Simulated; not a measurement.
## Si: the effect of functional

Si:

```
Si
1.0
    -1.63769    1.63769    1.32907
     1.63769   -1.63769    1.32907
     1.63769    1.63769   -1.32907
Si
1
Cartesian
  0.0000 0.0000 0.0000
```

This isn't the form of Si at room conditions, which is diamond.

The cell isn't the ideal one: volume scaled by 1.02.

Alike in all runs:

| Quantity | Value |
| --- | --- |
| Program | unnamed code |
| Task | single point |
| Potentials or basis | all-electron LAPW, scalar-relativistic |
| Basis error allowed | 0.001 eV/atom |
| k mesh | 13 × 13 × 13 |
| Occupations | fermi-dirac, width 0.05 eV |
| Spin | no spin polarisation |

```csv
functional,cutoff,pressure (GPa)
LDA,151 eV (chosen from the basis error),-2.0
PBEsol,150 eV (chosen from the basis error),?
r2SCAN,150 eV (chosen from the basis error),-1.8
```

**Question.** What does the run with functional PBEsol give?

**Answer.** Pressure -1.0 GPa.

Wall-clock times: LDA single point, 8.1 s; PBEsol single point, 8.8 s; r2SCAN single point, 9.9 s. They ran on one thread of Arm Neoverse N1. Each time covers all that its run computed. The hosts were shared, and the program was a development build.
